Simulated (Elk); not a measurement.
# NiO (Fm-3m) in Elk: L, S and J expectation values with LDA

Aim: the L, S and J expectation values of NiO with LDA.

Program: Elk 11.2.3 (patched build). These are calculated values, not measurements. Logs are shortened: lines on timing, memory, paths and dates and some standing lists are left out, and cuts for length are marked.

**What was measured.**

“Local correlations, non-local screening, multiplets, and band formation in NiO”, 2012, arxiv:1210.6675 quotes, for a bulk crystal of NiO: band gap 4.3 eV.

How close the calculation comes is told below.

## Step 1: The structure

Symmetry: Fm-3m, No. 225, cubic system. Conventional cell: a = 4.183 Å, b = 4.183 Å, c = 4.183 Å, α = 90.00°, β = 90.00°, γ = 90.00°. Around Ni (site symmetry m-3m) lie 6 O at 2.09 Å. Around O (site symmetry m-3m) lie 6 Ni at 2.09 Å.

## Step 2: L, S and J expectation values, LDA, collinear spin, ferromagnetic start

elk.in reads:

```
tasks
  0
  15
  16
  33
  43
  53
  73

xctype
  3

rgkmax
  8.0

gmaxvr
  14.0

lmaxapw
  9

lmaxo
  8

nrmtscf
  1.5

nempty
  12

epspot
  1e-06

epsengy
  1e-05

maxscl
  120

stype
  0

swidth
  0.001837466

spinpol
  .true.

reducebf
  0.5

plot3d
  0 0 0
  1 0 0
  0 1 0
  0 0 1
  15 15 15

tshift
  .false.

sppath
  './'

avec
  0.00000000000 3.95200221573 3.95200221573
  3.95200221573 0.00000000000 3.95200221573
  3.95200221573 3.95200221573 0.00000000000

atoms
  2
  'Ni.in'
  1
  0.0000000000 0.0000000000 0.0000000000   0.000 0.000 1.000
  'O.in'
  1
  0.5000000000 0.5000000000 0.5000000000   0.000 0.000 0.000

ngridk
  8 8 8
```

Ni.in reads:

```
 'Ni'                                       : spsymb
 'nickel'                                   : spname
  -28.0000                                  : spzn
   106991.5231                              : spmass
  0.377964E-06    2.1500    41.5377    500    : rminsp, rmt, rmaxsp, nrmt
  10                                        : nstsp
   1   0   1   2.00000  T                   : nsp, lsp, ksp, occsp, spcore
   2   0   1   2.00000  T
   2   1   1   2.00000  T
   2   1   2   4.00000  T
   3   0   1   2.00000  T
   3   1   1   2.00000  F
   3   1   2   4.00000  F
   3   2   2   4.00000  F
   3   2   3   4.00000  F
   4   0   1   2.00000  F
   1                                        : apword
    0.1500   0  F                           : apwe0, apwdm, apwve
   0                                        : nlx
   5                                        : nlorb
   0   2                                    : lorbl, lorbord
    0.1500   0  F                           : lorbe0, lorbdm, lorbve
    0.1500   1  F
   1   2                                    : lorbl, lorbord
    0.1500   0  F                           : lorbe0, lorbdm, lorbve
    0.1500   1  F
   2   2                                    : lorbl, lorbord
    0.1500   0  F                           : lorbe0, lorbdm, lorbve
    0.1500   1  F
   1   2                                    : lorbl, lorbord
    0.1500   0  F                           : lorbe0, lorbdm, lorbve
   -2.5905   0  T
   2   2                                    : lorbl, lorbord
    0.1500   0  F                           : lorbe0, lorbdm, lorbve
   -0.3317   0  T
```

O.in reads:

```
 'O'                                        : spsymb
 'oxygen'                                   : spname
  -8.00000                                  : spzn
   29165.12205                              : spmass
  0.707107E-06    1.6100    30.4661    300    : rminsp, rmt, rmaxsp, nrmt
   4                                        : nstsp
   1   0   1   2.00000  T                   : nsp, lsp, ksp, occsp, spcore
   2   0   1   2.00000  F
   2   1   1   2.00000  F
   2   1   2   2.00000  F
   1                                        : apword
    0.1500   0  F                           : apwe0, apwdm, apwve
   0                                        : nlx
   3                                        : nlorb
   0   2                                    : lorbl, lorbord
    0.1500   0  F                           : lorbe0, lorbdm, lorbve
    0.1500   1  F
   1   2                                    : lorbl, lorbord
    0.1500   0  F                           : lorbe0, lorbdm, lorbve
    0.1500   1  F
   0   2                                    : lorbl, lorbord
    0.1500   0  F                           : lorbe0, lorbdm, lorbve
   -0.8727   0  T
```

Potentials or basis: APW+lo.

Command:

```console
$ OMP_NUM_THREADS=4 elk
```

INFO.OUT:

```text
┌─────────────────────────┐
│ Elk code version 11.2.3 │
└─────────────────────────┘

All units are atomic (Hartree, Bohr, etc.)

┌─────────────────────────────────────────────────┐
│ Ground-state run starting from atomic densities │
└─────────────────────────────────────────────────┘

Lattice vectors :
   0.000000000       3.952002216       3.952002216
   3.952002216       0.000000000       3.952002216
   3.952002216       3.952002216       0.000000000

Reciprocal lattice vectors :
 -0.7949369667      0.7949369667      0.7949369667
  0.7949369667     -0.7949369667      0.7949369667
  0.7949369667      0.7949369667     -0.7949369667

Unit cell volume      :    123.4472825
Brillouin zone volume :    2.009361474

Muffin-tin inner radius fraction :   0.1000000000E-01

Nuclei treated as point charges

Species : 1 (Ni)
 parameters loaded from : Ni.in
 name : nickel
 nuclear charge    :   -28.00000000
 electronic charge :    28.00000000
 atomic mass :    106991.5231
 muffin-tin radius :    2.150000000
 number of radial points in muffin-tin :    749
 inner part over the whole radius :   0.9965793064E-02
 number on inner part of muffin-tin    :    533
 approximate nuclear radius :   0.7325707712E-04
 number of mesh points to nuclear radius :    267
 atomic positions (lattice), magnetic fields (Cartesian) :
  1 :   0.00000000  0.00000000  0.00000000    0.00000000  0.00000000  1.00000000

Species : 2 (O)
 parameters loaded from : O.in
 name : oxygen
 nuclear charge    :   -8.000000000
 electronic charge :    8.000000000
 atomic mass :    29165.12205
 muffin-tin radius :    1.610000000
 number of radial points in muffin-tin :    449
 inner part over the whole radius :   0.9715599584E-02
 number on inner part of muffin-tin    :    311
 approximate nuclear radius :   0.5115538663E-04
 number of mesh points to nuclear radius :    141
 atomic positions (lattice), magnetic fields (Cartesian) :
  1 :   0.50000000  0.50000000  0.50000000    0.00000000  0.00000000  0.00000000

Total number of atoms per unit cell :    2
Total muffin-tin volume :    59.11076643
 ratio of muffin-tin to unit cell volume :   0.4788340841

Spin treatment :
 spin-polarised
 global magnetic field (Cartesian) :    0.000000000       0.000000000       0.000000000
 collinear magnetisation in z-direction

Number of Bravais lattice symmetries :   48
Number of crystal symmetries         :   48
Crystal has inversion symmetry
Real symmetric eigensolver will be used

k-point grid :      8     8     8
k-point offset :    0.000000000       0.000000000       0.000000000
k-point set is reduced with full crystal symmetry group
Total number of k-points :       29

Muffin-tin radius times maximum |G+k| :    8.000000000
 using average radius
Maximum |G+k| for APW functions       :    4.255319149
Maximum (1/2)|G+k|²                   :    9.053870530
Maximum |G| for potential and density :    14.00000000
Constant for pseudocharge density :    8
 order of it for each species :   15  15
 order of it for pair densities of each species (exact exchange by exxq0 0: 17) :   15   9
Radial integration step length :    1

G-vector grid sizes :     25    25    25
Number of G-vectors :     5769

Maximum angular momentum used for
 APW functions            :    9
 outer part of muffin-tin :    8
 inner part of muffin-tin :    2

Total nuclear charge    :   -36.00000000
Total core charge       :    14.00000000
Total valence charge    :    22.00000000
Total excess charge     :    0.000000000
Total electronic charge :    36.00000000

Effective Wigner radius, rₛ :   0.9354705962

Number of empty states         :     24
Total number of valence states :     72
Total number of core states    :     14

Third-order local-orbitals added for an l without core states : T
Total number of local-orbitals :     30

Exchange-correlation functional :      3     0     0
 Perdew-Wang/Ceperley-Alder, Phys. Rev. B 45, 13244 (1992)
 gradient requirement :    0
 local density approximation (LDA)

Smearing type :    0
 Gaussian
Smearing width :   0.1837466000E-02
Effective electronic temperature (K) :    580.2258717
[... 13 lines left out ...]

Energies :
 Fermi                       :     0.15076015288644
 sum of occupied eigenvalues :     -914.32024681951
 electron kinetic            :      1616.6777652478
 core electron kinetic       :      1440.2786917175
 Coulomb                     :     -3140.7713048104
 Coulomb potential           :     -2435.2340822566
 nuclear-nuclear             :     -276.83203566069
 electron-nuclear            :     -3301.4714568203
 Madelung                    :     -1923.1542636821
 xc potential                :     -95.646812965480
 xc effective B-field        :    -0.80363146799719E-01
 external B-field            :      0.0000000000000
 exchange                    :     -66.286476394285
 correlation                 :     -3.0177182938367
 electron entropic           :    -0.21673950730471E-03
 total energy                :     -1593.3979509902
 (external B-field energy excluded from total)

Density of states at Fermi energy :    128.3894842
 (states/Hartree/unit cell)

Estimated indirect band gap :   0.1061289913E-02
 from k-point 27 to k-point 25
Estimated direct band gap   :   0.3265024090E-02
 at k-point 28

Charges :
 core                        :    14.00000000
 valence                     :    22.00000000
 interstitial                :    2.187669105
 muffin-tins (core leakage)
  species : 1 (Ni)
   atom 1                    :    26.29725121     (  0.1074707030E-02)
  species : 2 (O)
   atom 1                    :    7.515079685     ( -0.8250514272E-06)
 total in muffin-tins        :    33.81233089
 total calculated charge     :    35.99878174
 total charge                :    36.00000000
 error                       :   0.1218264481E-02

Moments :
 interstitial                :   0.1723133992E-02
 muffin-tins
  species : 1 (Ni)
   atom 1                    :   -1.828394728
  species : 2 (O)
   atom 1                    :  -0.1733542451
 total in muffin-tins        :   -2.001748973
 total moment                :   -2.000025839

┌─────────────────┐
│ Loop number : 2 │
└─────────────────┘

Energies :
 Fermi                       :     0.15109576375112
 sum of occupied eigenvalues :     -914.28195917734
 electron kinetic            :      1616.5886976574
 core electron kinetic       :      1440.2233410185
 Coulomb                     :     -3140.7947729882
 Coulomb potential           :     -2435.1743113991
 nuclear-nuclear             :     -276.83203566069
 electron-nuclear            :     -3301.5772120336
 Madelung                    :     -1923.2076172886
 xc potential                :     -95.582805182651
 xc effective B-field        :    -0.80110983706100E-01
 external B-field            :      0.0000000000000
 exchange                    :     -66.285826436451
 correlation                 :     -3.0176571528928
 electron entropic           :    -0.22050116749155E-03
 total energy                :     -1593.5097794213
 (external B-field energy excluded from total)

Density of states at Fermi energy :    130.6177702
 (states/Hartree/unit cell)

Estimated indirect band gap :   0.1036595998E-02
 from k-point 27 to k-point 25
Estimated direct band gap   :   0.3040670703E-02
 at k-point 28

Charges :
 core                        :    14.00000000
 valence                     :    22.00000000
 interstitial                :    2.191378999
 muffin-tins (core leakage)
  species : 1 (Ni)
   atom 1                    :    26.30531246     (  0.1074103538E-02)
  species : 2 (O)
   atom 1                    :    7.503308539     ( -0.8249466710E-06)
 total in muffin-tins        :    33.80862100
 total calculated charge     :    35.99878290
 total charge                :    36.00000000
 error                       :   0.1217104242E-02

Moments :
 interstitial                :   0.8781883257E-03
 muffin-tins
  species : 1 (Ni)
   atom 1                    :   -1.823998982
  species : 2 (O)
   atom 1                    :  -0.1769047892
 total in muffin-tins        :   -2.000903771
 total moment                :   -2.000025583

RMS change in Kohn-Sham potential (target) :   0.3445279328     (  0.1000000000E-05)
Absolute change in total energy (target)   :   0.1118284311     (  0.1000000000E-04)

[... 48 loops left out; their totals and residuals stand in TOTENERGY.OUT and RMSDVS.OUT ...]

┌──────────────────┐
│ Loop number : 51 │
└──────────────────┘

Energies :
 Fermi                       :     0.26580609009616
 sum of occupied eigenvalues :     -908.90419678561
 electron kinetic            :      1616.2015920156
 core electron kinetic       :      1440.4653919400
 Coulomb                     :     -3140.2216143115
 Coulomb potential           :     -2433.6034070070
 nuclear-nuclear             :     -276.83203566069
 electron-nuclear            :     -3302.0271977569
 Madelung                    :     -1923.4199108081
 xc potential                :     -91.492054503481
 xc effective B-field        :    -0.10327208457688E-01
 external B-field            :      0.0000000000000
 exchange                    :     -66.132436866690
 correlation                 :     -3.0174635248192
 electron entropic           :    -0.41810963403416E-04
 total energy                :     -1593.1699644984
 (external B-field energy excluded from total)

Density of states at Fermi energy :    24.76746436
 (states/Hartree/unit cell)

Estimated indirect band gap :   0.1031201891E-02
 from k-point 18 to k-point 13
Estimated direct band gap   :   0.1310177616E-01
 at k-point 27

Charges :
 core                        :    14.00000000
 valence                     :    22.00000000
 interstitial                :    2.310780813
 muffin-tins (core leakage)
  species : 1 (Ni)
   atom 1                    :    26.59797392     (  0.1095399744E-02)
  species : 2 (O)
   atom 1                    :    7.091245267     ( -0.8245846765E-06)
 total in muffin-tins        :    33.68921919
 total calculated charge     :    35.99877277
 total charge                :    36.00000000
 error                       :   0.1227225615E-02

Moments :
 interstitial                :  -0.1228754263E-01
 muffin-tins
  species : 1 (Ni)
   atom 1                    :  -0.6142525049
  species : 2 (O)
   atom 1                    :  -0.1069656658
 total in muffin-tins        :  -0.7212181706
 total moment                :  -0.7335057133

RMS change in Kohn-Sham potential (target) :   0.1748093330E-06 (  0.1000000000E-05)
Absolute change in total energy (target)   :   0.9910741255E-05 (  0.1000000000E-04)

Info : total energy with the field's less that of the state before :  -0.7497301137E-03

Convergence targets achieved

┌──────────────────┐
│ Loop number : 52 │
└──────────────────┘

Energies :
 Fermi                       :     0.26580622299986
 sum of occupied eigenvalues :     -908.90419735845
 electron kinetic            :      1616.2015930926
 core electron kinetic       :      1440.4653923049
 Coulomb                     :     -3140.2216155570
 Coulomb potential           :     -2433.6034058388
 nuclear-nuclear             :     -276.83203566069
 electron-nuclear            :     -3302.0272014021
 Madelung                    :     -1923.4199126376
 xc potential                :     -91.492057327790
 xc effective B-field        :    -0.10327265665928E-01
 external B-field            :      0.0000000000000
 exchange                    :     -66.132436979829
 correlation                 :     -3.0174635228453
 electron entropic           :    -0.41810346635452E-04
 total energy                :     -1593.1699647774
 (external B-field energy excluded from total)

Density of states at Fermi energy :    24.76709901
 (states/Hartree/unit cell)

Estimated indirect band gap :   0.1031169438E-02
 from k-point 18 to k-point 13
Estimated direct band gap   :   0.1310142283E-01
 at k-point 27

Charges :
 core                        :    14.00000000
 valence                     :    22.00000000
 interstitial                :    2.310780829
 muffin-tins (core leakage)
  species : 1 (Ni)
   atom 1                    :    26.59797404     (  0.1095399733E-02)
  species : 2 (O)
   atom 1                    :    7.091245134     ( -0.8245841281E-06)
 total in muffin-tins        :    33.68921917
 total calculated charge     :    35.99877277
 total charge                :    36.00000000
 error                       :   0.1227225608E-02

Moments :
 interstitial                :  -0.1228604546E-01
 muffin-tins
  species : 1 (Ni)
   atom 1                    :  -0.6142531317
  species : 2 (O)
   atom 1                    :  -0.1069671307
 total in muffin-tins        :  -0.7212202624
 total moment                :  -0.7335063079

┌──────────────────────────────┐
│ Self-consistent loop stopped │
└──────────────────────────────┘

Warning : core states of species 1 leak from the muffin-tin :   0.1095399733E-02

Wrote STATE.OUT
```

Run time: 2.4 min. Hardware: 4 threads of Arm Neoverse N1, shared host; peak memory 0.23 GiB.

Results:

* Free energy: -43352.3633 eV
* Band gap on the k mesh: none (metal or under the smearing width)
* Net moment: -0.73 μB per cell
* Site moments: Ni -0.61; O -0.11 μB
* Density of states at the Fermi level: 0.91 states/eV per cell

Levels at points of the mesh, in eV from the Fermi level:
Spin up:
```
           k point  band 8  band 9  band 10  band 11  band 12  band 13  band 14  band 15
(0.00, 0.00, 0.00)   -1.58   -1.58    -1.58    -1.19    -1.19     1.73    17.97    19.20
(0.50, 0.00, 0.00)   -0.71   -0.71    -0.36     1.64     1.64     5.66    10.04    14.18
(0.50, 0.50, 0.00)   -2.59   -0.78    -0.44    -0.44    -0.22     6.33    10.54    12.56
```
Spin down:
| k point | band 10 | band 11 | band 12 | band 13 | band 14 | band 15 |
| --- | --- | --- | --- | --- | --- | --- |
| (0.00, 0.00, 0.00) | -2.00 | -2.00 | -2.00 | 1.58 | 17.97 | 19.06 |
| (0.50, 0.00, 0.00) | -0.79 | 0.97 | 0.97 | 5.57 | 9.83 | 14.05 |
| (0.50, 0.50, 0.00) | -1.07 | -0.91 | -0.91 | 6.15 | 10.38 | 12.39 |

Caveat: no other magnetic states were tried; the moments came out against the seed fields; their overall sign has no meaning; a cell with one magnetic atom can't hold antiferromagnetic order, which such compounds often take; semilocal functionals often make such compounds metallic where correlation or magnetic order opens a gap, which also shifts bond lengths; some core charge leaks from the spheres.

## Step 3: Against experiment

Step 2. Measured gap of NiO: 4.3 eV (quoted in “Local correlations, non-local screening, multiplets, and band formation in NiO”, 2012, arxiv:1210.6675). This calculation gives 0.00 eV (-4.30 eV). So large a miss can be the level of theory's own, or it may mean another phase, state or a wrong row. The value is that of LDA on a finite k mesh, which can miss the band edges, without temperature or zero-point motion. Semilocal functionals fall short of measured gaps as a rule. The run's magnetic order (collinear spin, ferromagnetic start) needn't be the measured crystal's.
